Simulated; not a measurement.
# PtSe2 (Sudovikovite) (P-3m1): a series of runs

The runs below take PtSe2 (Sudovikovite) through single point, equation of state, with rPW86-PBE.

All numbers are computed with an electronic-structure code; they aren't measurements. Logs are shortened: lines on timing, memory, paths and dates and some standing lists are left out, and cuts for length are marked.

### 1 Starting point

Symmetry: P-3m1, No. 164, trigonal system. Conventional cell: a = 3.724 Å, b = 3.724 Å, c = 5.062 Å, α = 90.00°, β = 90.00°, γ = 120.00°. Pt (site symmetry -3m) is surrounded by 6 Se at 2.49 Å. Se (site symmetry 3m) has 3 Pt at 2.49 Å as nearest neighbours.

### 2 Single point, rPW86-PBE, 19.05 Å³/atom (volume scaled by 0.94)

input.yaml reads:

```yaml
crystal:
  lattice:
    - [3.6479786689, 0.0, 0.0]
    - [-1.8239893344, 3.1592421997, 0.0]
    - [0.0, 0.0, 4.9586648823]
  atoms:
    - { symbol: Pt, position: [0.0, 0.0, 0.0] }
    - { symbol: Se, position: [0.6666666667, 0.3333333333, 0.75] }
    - { symbol: Se, position: [0.3333333333, 0.6666666667, 0.25] }
hamiltonian:
  xc: { exchange: rpw86, correlation: pbe }
  pseudopotentials: { kind: paw }
kpoints:
  mp_grid: { grid: [8, 8, 5] }
scf:
  occupations: { method: fermi_dirac, width: 0.05 }
output:
  forces: true
  stress: true
  eigenvalues: true
```

Potentials or basis: built-in PAW.

Run with:

```bash
$ dft run input.yaml --threads 2 --pin off --max-ram 5120MiB --backend cpu --events-out ev --progress --plain --runs-dir out
```

Log:

```text
Warning: RAYON_NUM_THREADS=2 ignored (pool sized by the plan → 2); use --threads N
Engine: dft, aarch64-unknown-linux-gnu
Pseudopotentials: kind: paw
Pseudopotential: Pt, paw, valence charge 18, recommended cutoff 420 eV (normal), Pt.paw
Pseudopotential: Se, paw, valence charge 16, recommended cutoff 420 eV (normal), Se.paw
Functional definition: unnamed
  exchange = rpw86_x
  correlation = pbe_c
Crystal: 3 atoms, lattice volume = 57.148 Å³
Basis set: ecut = 420 eV, 1121 PW (Γ), exchange–correlation on 50×50×72 points (8 copies of the dense FFT grid, shifted against one another)
Bands: 30, of which v1, the nominal top of the filled ones, is band 25 counted from 1 (24 counted from 0)
Symmetry: 12 space group operations
Space group: P-3m1 (ITA 164), of the structure as read, at distance tolerance 3.9e-5 Å
k-points: 40 of 320
Non-local potential: Pt, projectors of the file, l = 0: 3, l = 1: 2, l = 2: 2, l = 3: 1
Non-local potential: Se, projectors of the file, l = 0: 2, l = 1: 2, l = 2: 3, l = 3: 1
PAW form: soft (Blöchl's): semilocal exchange-correlation on the pseudo side does not see the compensation charge
PAW frozen core: Pt, regenerated for the run's functional, and the local potential with it (the file was generated under x = pbe(κ = 0.804, μ = 0.2195149727645171), c = pbe(β = 0.06672455060314922))
PAW frozen core: Se, regenerated for the run's functional, and the local potential with it (the file was generated under x = pbe(κ = 0.804, μ = 0.2195149727645171), c = pbe(β = 0.06672455060314922))
PAW one-centre angular grid: Pt, 590 points (default); XC on 96 Gauss nodes
PAW one-centre angular grid: Se, 590 points (default); XC on 64 Gauss nodes
Initial density: superposition of atomic densities (neutral atoms: chi_scale 0, normalization atom), corrected by the library's trained network
Initial wavefunctions: pseudopotential atomic-orbital guess
Functional: x = rpw86, c = pbe(β = 0.06672455060314922)
SCF iter   1: F=—  HF=-23606.823075 eV  |F-HF|=—  |Δ(HF+E_count)|=         —  Δρ=1.12e-2  dr2=8.76e-2  ethr=1.77e-3  ⟨swp⟩=6.0  Hψ=4749  notcnv=0
preconditioner: auto → Resta (q_TF=auto, 2.668 Å⁻¹)  ε∞=5.7  [insulator: Δε(μ)=0.196 eV  Ē_g=10.657 eV  σ=0.050 eV  W_gap=0.75  n_scr=22 (ndim 8)  ℏωp=23.0 eV  f_vac=0.028  D(μ)=0.31/eV (n_scr^D=0)  ε∞_Penn≈5.7]
SCF iter   2: F=—  HF=-23606.804981 eV  |F-HF|=—  |Δ(HF+E_count)|=   1.81e-2  Δρ=3.20e-3  dr2=6.50e-3  ethr=1.75e-4  ⟨swp⟩=2.2  Hψ=1823  notcnv=0  defer=6
preconditioner: auto → LDOS  [metal: Δε(μ)=0.088 eV  Ē_g=10.679 eV  σ=0.050 eV  W_gap=0.40  n_scr=22 (ndim 8)  ℏωp=23.0 eV  f_vac=0.029  D(μ)=0.56/eV (n_scr^D=2)  β→1.0]
SCF iter   3: F=—  HF=-23606.802499 eV  |F-HF|=—  |Δ(HF+E_count)|=   2.48e-3  Δρ=9.32e-4  dr2=5.17e-4  ethr=1.30e-5  ⟨swp⟩=2.9  Hψ=2251  notcnv=0  defer=6
SCF iter   4: F=—  HF=-23606.802414 eV  |F-HF|=—  |Δ(HF+E_count)|=   8.48e-5  Δρ=2.09e-4  dr2=2.81e-5  ethr=1.03e-6  ⟨swp⟩=2.0  Hψ=2183  notcnv=0  defer=6
SCF iter   5: F=—  HF=-23606.802375 eV  |F-HF|=—  |Δ(HF+E_count)|=   3.93e-5  Δρ=6.09e-5  dr2=3.29e-6  ethr=5.62e-8  ⟨swp⟩=2.0  Hψ=2034  notcnv=0  defer=6
SCF iter   6: F=-23606.802375 eV  HF=-23606.802374 eV  |F-HF|=1.82e-8  |Δ(HF+E_count)|=   2.13e-7  Δρ=1.31e-5  dr2=6.33e-8  ethr=2.00e-10  ⟨swp⟩=3.8  Hψ=5044  notcnv=0
SCF 1 converged in 6 iterations: F = -23606.802375 eV  dr2 = 6.33e-8
SCF converged after 6 iterations
Free energy (F): -23606.802375 eV
Harris-Foulkes:  -23606.802374 eV  (|F-HF|=1.82e-8)
Internal energy: -23606.797597 eV  (E = F + TS)
E sigma→0 (E₀):  -23606.799986 eV
Entropy (-TS):   -0.004778 eV (-1.593 meV/atom)
Fermi energy:    14.892627 eV
--- Per-component energies (eV) ---
  E_band       = -892.665868
  E_kinetic    = 883.585414
  E_local      = -6585.337989  (includes V_loc(G=0)·N_el)
  E_nonlocal   = -1004.797121
  E_hartree    = 3082.858332
  E_xc         = -477.863328
  E_vxc        = -504.067522  (∫ρ·V_xc dr)
  E_paw        = -13421.479929  (= ΣΔE_a)
  E_vpaw       = 152.232646  (= ΣTr[D̂ρ^β])
  E_aug_tail   = -0.001010  (compensation charges beyond the density's cutoff)
  E_ewald      = -6082.094581
  E_core_change = -1.667385  (= ΣΔE_core)
  E_smearing   = -0.004778  (= −TS)
  E_closure    = -0.000000  (closes the sum)
  Σ components = -23606.802375   (vs F -23606.802375, Δ=0.00e0)
--- Forces (eV/Å), atoms counted from 1 ---
  atom   1  Pt    -0.00000000    -0.00000000     0.00000000
  atom   2  Se    -0.00000000     0.00000000    -2.00527598
  atom   3  Se     0.00000000     0.00000000     2.00527598
  max |Σ_I F_I| component: 4.63e-18 eV/Å
--- Stress (GPa, compression-positive) ---
       28.133768       0.000000       0.000000
       -0.000000      28.133768       0.000000
        0.000000       0.000000      21.297689
  P = ⅓ Tr σ = 25.8551 GPa (258.551 kbar)
--- Band table (eV; the first three rows and the last of 40) ---
  k-point 0: bands = ["-84.9134", "-39.2614", "-39.2614", "-39.1592", "-33.7187", "-33.7187", "-33.7152", "-33.7152", "-33.6986", "-33.6986", "-33.6918", "-33.6918", "-33.6864", "-33.6860", "-1.5282", "1.6201", "7.0675", "7.8005", "7.8005", "10.3944", "10.3944", "12.0133", "13.6453", "13.6453", "15.2081", "16.3727", "16.3727", "18.4068", "19.4683", "22.1718"]
  k-point 1: bands = ["-84.9133", "-39.2614", "-39.2614", "-39.1592", "-33.7185", "-33.7185", "-33.7153", "-33.7153", "-33.6982", "-33.6982", "-33.6923", "-33.6923", "-33.6865", "-33.6859", "-1.3714", "1.2185", "7.6432", "7.8197", "7.8197", "10.3812", "10.3812", "11.9671", "13.4649", "13.4649", "14.3811", "16.6960", "16.6960", "18.7209", "20.3130", "22.0496"]
  k-point 2: bands = ["-84.9134", "-39.2614", "-39.2614", "-39.1592", "-33.7184", "-33.7184", "-33.7153", "-33.7153", "-33.6972", "-33.6972", "-33.6934", "-33.6934", "-33.6866", "-33.6858", "-1.0063", "0.5228", "7.8512", "7.8512", "8.7239", "10.3616", "10.3616", "11.7117", "13.2135", "13.2135", "13.2752", "17.2345", "17.2345", "19.5014", "21.3995", "21.7274"]
  k-point 39: bands = ["-84.9130", "-39.2730", "-39.2695", "-39.1582", "-33.7179", "-33.7175", "-33.7167", "-33.7155", "-33.6973", "-33.6953", "-33.6947", "-33.6942", "-33.6855", "-33.6855", "0.6147", "0.7790", "7.3718", "7.9074", "8.5490", "9.6120", "10.0106", "10.7016", "10.8308", "12.0153", "12.3097", "16.4059", "16.9726", "20.9394", "21.8330", "22.7263"]
```

Run time: 1.6 s. Hardware: 2 threads of Arm Neoverse V2, shared host; peak memory 0.36 GiB.

What came out:

- Free energy: -23606.8024 eV
- Pressure: 25.9 GPa
- Largest force: 2.005 eV/Å
- Band gap on the k mesh: none (metal or under the smearing width)

Caveat: the PAW data sets come from PBE, with cores solved anew for the run's functional, which leaves a small shift of forces and pressure; forces of over 1 eV/Å show positions far from the minimum, so gaps and moduli don't describe the material at rest.

### 3 Single point, rPW86-PBE, 19.45 Å³/atom (volume scaled by 0.96)

Changes to input.yaml since step 2:

```diff
@@ -2,5 +2,5 @@
   lattice:
-    - [3.6479786689, 0.0, 0.0]
-    - [-1.8239893344, 3.1592421997, 0.0]
-    - [0.0, 0.0, 4.9586648823]
+    - [3.6736695059, 0.0, 0.0]
+    - [-1.836834753, 3.1814911172, 0.0]
+    - [0.0, 0.0, 4.9935862081]
   atoms:
@@ -20 +20,5 @@
   eigenvalues: true
+  write_density: true
+  write_potential: true
+  elf: true
+  volumetric_format: npy
```

Potentials or basis: built-in PAW.

Run with:

```bash
$ dft run input.yaml --threads 2 --pin off --max-ram 5120MiB --backend cpu --events-out ev --progress --plain --runs-dir out
```

It took 2.1 s on 2 threads of Arm Neoverse V2, shared host; peak memory 0.37 GiB.

Results (log left out):

| Quantity | Value |
| --- | --- |
| Free energy | -23606.9823 eV |
| Pressure | 21.6 GPa |
| Largest force | 1.686 eV/Å |
| Band gap on the k mesh | none (metal or under the smearing width) |

Caveat: the PAW data sets come from PBE, with cores solved anew for the run's functional, which leaves a small shift of forces and pressure; forces of over 1 eV/Å show positions far from the minimum, so gaps and moduli don't describe the material at rest.

### 4 Single point, rPW86-PBE, 19.86 Å³/atom (volume scaled by 0.98)

Changes to input.yaml since step 3:

```diff
@@ -2,5 +2,5 @@
   lattice:
-    - [3.6736695059, 0.0, 0.0]
-    - [-1.836834753, 3.1814911172, 0.0]
-    - [0.0, 0.0, 4.9935862081]
+    - [3.6990059583, 0.0, 0.0]
+    - [-1.8495029792, 3.2034331287, 0.0]
+    - [0.0, 0.0, 5.028025822]
   atoms:
```

Run with:

```bash
$ dft run input.yaml --threads 2 --pin off --max-ram 5120MiB --backend cpu --events-out ev --progress --plain --runs-dir out
```

Run time: 2.2 s. Hardware: 2 threads of Arm Neoverse V2, shared host; peak memory 0.37 GiB.

It converged, with:

- Free energy: -23607.1320 eV
- Pressure: 17.9 GPa
- Largest force: 1.393 eV/Å
- Band gap on the k mesh: none (metal or under the smearing width)

Caveat: the PAW data sets come from PBE, with cores solved anew for the run's functional, which leaves a small shift of forces and pressure; forces of over 1 eV/Å show positions far from the minimum, so gaps and moduli don't describe the material at rest.

### 5 Single point, rPW86-PBE, 20.27 Å³/atom

Changes to input.yaml since step 4:

```diff
@@ -2,5 +2,5 @@
   lattice:
-    - [3.6990059583, 0.0, 0.0]
-    - [-1.8495029792, 3.2034331287, 0.0]
-    - [0.0, 0.0, 5.028025822]
+    - [3.724, 0.0, 0.0]
+    - [-1.862, 3.2250786037, 0.0]
+    - [0.0, 0.0, 5.062]
   atoms:
@@ -20,5 +20 @@
   eigenvalues: true
-  write_density: true
-  write_potential: true
-  elf: true
-  volumetric_format: npy
```

Run with:

```bash
$ dft run input.yaml --threads 2 --pin off --max-ram 5120MiB --backend cpu --events-out ev --progress --plain --runs-dir out
```

Wall time 2 s (2 threads of Arm Neoverse V2, shared host); peak memory 0.36 GiB.

Results (log left out):

| Property | Result |
| --- | --- |
| Free energy | -23607.2545 eV |
| Pressure | 14.5 GPa |
| Largest force | 1.123 eV/Å |
| Band gap on the k mesh | none (metal or under the smearing width) |

Caveat: the PAW data sets come from PBE, with cores solved anew for the run's functional, which leaves a small shift of forces and pressure; forces of over 1 eV/Å show positions far from the minimum, so gaps and moduli don't describe the material at rest.

### 6 Single point, rPW86-PBE, 20.67 Å³/atom (volume scaled by 1.02)

Changes to input.yaml since step 5:

```diff
@@ -2,5 +2,5 @@
   lattice:
-    - [3.724, 0.0, 0.0]
-    - [-1.862, 3.2250786037, 0.0]
-    - [0.0, 0.0, 5.062]
+    - [3.7486629704, 0.0, 0.0]
+    - [-1.8743314852, 3.2464373626, 0.0]
+    - [0.0, 0.0, 5.0955241558]
   atoms:
```

Potentials or basis: built-in PAW.

Run with:

```bash
$ dft run input.yaml --threads 2 --pin off --max-ram 5120MiB --backend cpu --events-out ev --progress --plain --runs-dir out
```

It took 1.9 s on 2 threads of Arm Neoverse V2, shared host; peak memory 0.37 GiB.

Results (log left out):

```
Free energy            : -23607.3525 eV
Pressure               : 11.4 GPa
Largest force          : 0.875 eV/Å
Band gap on the k mesh : none (metal or under the smearing width)
```

Caveat: the PAW data sets come from PBE, with cores solved anew for the run's functional, which leaves a small shift of forces and pressure.

### 7 Single point, rPW86-PBE, 21.08 Å³/atom (volume scaled by 1.04)

Changes to input.yaml since step 6:

```diff
@@ -2,5 +2,5 @@
   lattice:
-    - [3.7486629704, 0.0, 0.0]
-    - [-1.8743314852, 3.2464373626, 0.0]
-    - [0.0, 0.0, 5.0955241558]
+    - [3.7730056198, 0.0, 0.0]
+    - [-1.8865028099, 3.2675187154, 0.0]
+    - [0.0, 0.0, 5.1286129021]
   atoms:
@@ -20 +20,5 @@
   eigenvalues: true
+  write_density: true
+  write_potential: true
+  elf: true
+  volumetric_format: npy
```

Run with:

```bash
$ dft run input.yaml --threads 2 --pin off --max-ram 5120MiB --backend cpu --events-out ev --progress --plain --runs-dir out
```

Run time: 2.3 s. Hardware: 2 threads of Arm Neoverse V2, shared host; peak memory 0.38 GiB.

Results (log left out):

```
Free energy            : -23607.4286 eV
Pressure               : 8.7 GPa
Largest force          : 0.647 eV/Å
Band gap on the k mesh : none (metal or under the smearing width)
```

Caveat: the PAW data sets come from PBE, with cores solved anew for the run's functional, which leaves a small shift of forces and pressure.

### 8 Single point, rPW86-PBE, 21.48 Å³/atom (volume scaled by 1.06)

Changes to input.yaml since step 7:

```diff
@@ -2,5 +2,5 @@
   lattice:
-    - [3.7730056198, 0.0, 0.0]
-    - [-1.8865028099, 3.2675187154, 0.0]
-    - [0.0, 0.0, 5.1286129021]
+    - [3.7970381507, 0.0, 0.0]
+    - [-1.8985190754, 3.2883314977, 0.0]
+    - [0.0, 0.0, 5.1612801071]
   atoms:
@@ -20,5 +20 @@
   eigenvalues: true
-  write_density: true
-  write_potential: true
-  elf: true
-  volumetric_format: npy
```

Run with:

```bash
$ dft run input.yaml --threads 2 --pin off --max-ram 5120MiB --backend cpu --events-out ev --progress --plain --runs-dir out
```

Wall time 1.8 s (2 threads of Arm Neoverse V2, shared host); peak memory 0.37 GiB.

The run converged. Its results:

```yaml
Free_energy: -23607.4848 eV
Pressure: 6.2 GPa
Largest_force: 0.437 eV/Å
Band_gap_on_the_k_mesh: none (metal or under the smearing width)
```

Caveat: the PAW data sets come from PBE, with cores solved anew for the run's functional, which leaves a small shift of forces and pressure.

### 9 Equation of state, rPW86-PBE

Potentials or basis: built-in PAW.

No new run: the results of the series are fitted here.

Results:

```yaml
Equilibrium_volume: "22.73 Å³/atom (rough: see the caveat)"
Bulk_modulus_at_fixed_shape_and_positions: 96 GPa (rough)
```

Energy against volume, from the lowest point:
| volume (Å³/atom) | energy (meV/atom) |
| --- | --- |
| 19.049 | 227.48 |
| 19.455 | 167.49 |
| 19.860 | 117.59 |
| 20.265 | 76.77 |
| 20.671 | 44.09 |
| 21.076 | 18.75 |
| 21.481 | 0.00 |

Caveat: the potentials were made for another functional, which shifts forces and pressure; the minimum lies near or beyond the end of the volumes run; the cell was scaled at fixed shape and fractional positions, which overstates the stiffness of a crystal with free parameters, most of all of layers and chains.
